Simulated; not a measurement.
## K$_{2}$Se (Fm-3m): gap, valleys and masses

```yaml
crystal:
  lattice:
    - [0.00000, 3.80485, 3.80485]
    - [3.80485, 0.00000, 3.80485]
    - [3.80485, 3.80485, 0.00000]
  atoms:
    - { symbol: K, position: [0.25000, 0.25000, 0.25000] }
    - { symbol: K, position: [0.75000, 0.75000, 0.75000] }
    - { symbol: Se, position: [0.00000, 0.00000, 0.00000] }
```

Conventional cell: a = 7.610 Å, b = 7.610 Å, c = 7.610 Å, α = 90.00°, β = 90.00°, γ = 90.00°. K (atom 1) is surrounded by 4 Se at 3.30 Å. Se (atom 3) has 8 K at 3.30 Å as nearest neighbours.

Unless marked otherwise, the numbers come from PBEsol, all-electron LAPW, scalar-relativistic. k mesh 6×6×6, fixed occupations, basis error target 1 meV/atom. The cell was relaxed by PAW under this functional.

Extrema are searched on a 8×8×8 mesh and refined by Newton steps; masses come from band slopes 0.005 Å⁻¹ away, 1/m* = (1/ħ²) d²E/dk², negative for holes (the finite step makes the lightest masses up to about 3 % heavy). k is in units of the reciprocal vectors.

Where are the band edges, and is the gap direct?

The valence maximum lies at X (0.000, -0.500, -0.500) and the conduction minimum at Gamma (0.000, 0.000, 0.000), so the Kohn-Sham gap of 2.111 eV is indirect; the least direct gap on the mesh is 2.270 eV.

What are the electron masses at the edge?

The principal masses are 0.315, 0.315, 0.315 mₑ. One valley has a density-of-states mass (m₁m₂m₃)^(1/3) = 0.315; the direction-averaged conductivity mass 3/Σ(1/mᵢ) is 0.315 mₑ.

Several bands lie at or near the hole edge, or its surface isn't an ellipsoid. What are the masses by direction?

```json
{"direction": "100", "branch from the edge": "1", "its level at the point (eV from the edge)": "0.000", "m*/mₑ": "-7.19"}
{"direction": "100", "branch from the edge": "2", "its level at the point (eV from the edge)": "0.000", "m*/mₑ": "-7.19"}
{"direction": "100", "branch from the edge": "3", "its level at the point (eV from the edge)": "-0.803", "m*/mₑ": "4.74"}
{"direction": "010", "branch from the edge": "1", "its level at the point (eV from the edge)": "0.000", "m*/mₑ": "-12.1"}
{"direction": "010", "branch from the edge": "2", "its level at the point (eV from the edge)": "0.000", "m*/mₑ": "-1.18"}
{"direction": "010", "branch from the edge": "3", "its level at the point (eV from the edge)": "-0.803", "m*/mₑ": "1.42"}
{"direction": "001", "branch from the edge": "1", "its level at the point (eV from the edge)": "0.000", "m*/mₑ": "-12.1"}
{"direction": "001", "branch from the edge": "2", "its level at the point (eV from the edge)": "0.000", "m*/mₑ": "-1.18"}
{"direction": "001", "branch from the edge": "3", "its level at the point (eV from the edge)": "-0.803", "m*/mₑ": "1.42"}
{"direction": "110", "branch from the edge": "1", "its level at the point (eV from the edge)": "0.000", "m*/mₑ": "-9.02"}
{"direction": "110", "branch from the edge": "2", "its level at the point (eV from the edge)": "0.000", "m*/mₑ": "-2.03"}
{"direction": "110", "branch from the edge": "3", "its level at the point (eV from the edge)": "-0.803", "m*/mₑ": "2.19"}
{"direction": "011", "branch from the edge": "1", "its level at the point (eV from the edge)": "0.000", "m*/mₑ": "nearly flat"}
{"direction": "011", "branch from the edge": "2", "its level at the point (eV from the edge)": "0.000", "m*/mₑ": "-1.09"}
{"direction": "011", "branch from the edge": "3", "its level at the point (eV from the edge)": "-0.803", "m*/mₑ": "1.42"}
{"direction": "111", "branch from the edge": "1", "its level at the point (eV from the edge)": "0.000", "m*/mₑ": "-17.8"}
{"direction": "111", "branch from the edge": "2", "its level at the point (eV from the edge)": "0.000", "m*/mₑ": "-1.52"}
{"direction": "111", "branch from the edge": "3", "its level at the point (eV from the edge)": "-0.803", "m*/mₑ": "1.86"}
{"direction": "11-2", "branch from the edge": "1", "its level at the point (eV from the edge)": "0.000", "m*/mₑ": "-18.2"}
{"direction": "11-2", "branch from the edge": "2", "its level at the point (eV from the edge)": "0.000", "m*/mₑ": "-1.3"}
{"direction": "11-2", "branch from the edge": "3", "its level at the point (eV from the edge)": "-0.803", "m*/mₑ": "1.61"}
```

Along the Cartesian direction 111 the conduction slope is 0.1211 eV·Å one step out. What is it four steps out, and what does that say?

0.483 eV·Å, 3.989 times the first; a parabola would give 4, so the band is nearly parabolic here.

What electronic dielectric constant and refractive index follow from the same bands (independent particles)?

ε∞ = (3.84, 3.84, 3.84), so n ≈ √ε∞ = 1.96 (mean over directions) well under the gap and the normal reflectivity is ((n − 1)/(n + 1))² = 0.105. Local fields, left out here, lower ε∞ by several per cent.

What gap does PAW give in the same cell?

2.111 eV, 0 meV from the LAPW value.

Cells strained by ±0.5 % (all lengths, zz alone, equal engineering shears γ in yz, zx, xy; ions relaxed) give deformation potentials. How do the edge levels move, in eV per unit strain against the centre of the top valence set?

```json
{"point": "Gamma", "k": "0.00 0.00 0.00", "side": "valence", "bands": "3", "level (eV)": "-0.159", "d/dlnV": "0.90", "d/dε_zz": "1.38", "d/dγ": "0.00*", "split/ε_zz": "1.11", "split/γ": "2.73"}
{"point": "Gamma", "k": "0.00 0.00 0.00", "side": "conduction", "bands": "1", "level (eV)": "2.111", "d/dlnV": "-2.05", "d/dε_zz": "-1.56", "d/dγ": "0.00*", "split/ε_zz": "–", "split/γ": "–"}
{"point": "X", "k": "0.00 -0.50 -0.50", "side": "valence", "bands": "2", "level (eV)": "0.000", "d/dlnV": "0.00", "d/dε_zz": "0.00", "d/dγ": "0.00*", "split/ε_zz": "0.57", "split/γ": "1.96"}
{"point": "X", "k": "0.00 -0.50 -0.50", "side": "conduction", "bands": "1", "level (eV)": "3.290", "d/dlnV": "-0.05", "d/dε_zz": "1.04", "d/dγ": "0.00*", "split/ε_zz": "–", "split/γ": "–"}
{"point": "X", "k": "-0.50 -0.50 0.00", "side": "valence", "bands": "2", "level (eV)": "0.000", "d/dlnV": "0.00", "d/dε_zz": "1.46", "d/dγ": "0.00*", "split/ε_zz": "0.00", "split/γ": "1.96"}
{"point": "X", "k": "-0.50 -0.50 0.00", "side": "conduction", "bands": "1", "level (eV)": "3.290", "d/dlnV": "-0.05", "d/dε_zz": "-0.76", "d/dγ": "0.00*", "split/ε_zz": "–", "split/γ": "–"}
{"point": "L", "k": "-0.50 0.00 0.00", "side": "valence", "bands": "2", "level (eV)": "-0.044", "d/dlnV": "0.41", "d/dε_zz": "0.90", "d/dγ": "-0.37", "split/ε_zz": "1.65", "split/γ": "1.34"}
{"point": "L", "k": "-0.50 -0.50 -0.50", "side": "valence", "bands": "2", "level (eV)": "-0.044", "d/dlnV": "0.41", "d/dε_zz": "0.90", "d/dγ": "1.10", "split/ε_zz": "1.65", "split/γ": "0.00"}
```

Sets with another level within 0.15 eV are left out, since it mixes in under strain; the reference set stays in any case. Entries marked * vanish by symmetry to first order; what they show is the residue of the finite step. These cells use a basis error target of 0.5 meV/atom.

Caveats: no spin-orbit coupling on heavy atoms; semilocal gaps are low, and what follows the gap (onsets, screening, light masses) shifts with it; without spin-orbit coupling, bands that meet at the valence top are not the light and heavy holes of experiment; the frozen-core PAW files of the compared runs were fitted under PBE, their cores solved anew for this functional.

Timing: 10 timed runs behind this (inputs of 3 atoms) took 4.4 to 33 s of wall time each (median 9.6 s), on 2 threads of Intel Xeon Platinum 8375C (Ice Lake). Among them: PBEsol band structure, 33 s. Launch command: `dft run input.yaml --threads 2 --pin off --max-ram 6144MiB --backend cpu --events-out ev --progress --plain --runs-dir out`. The hosts were shared with other jobs. The program was a development build.
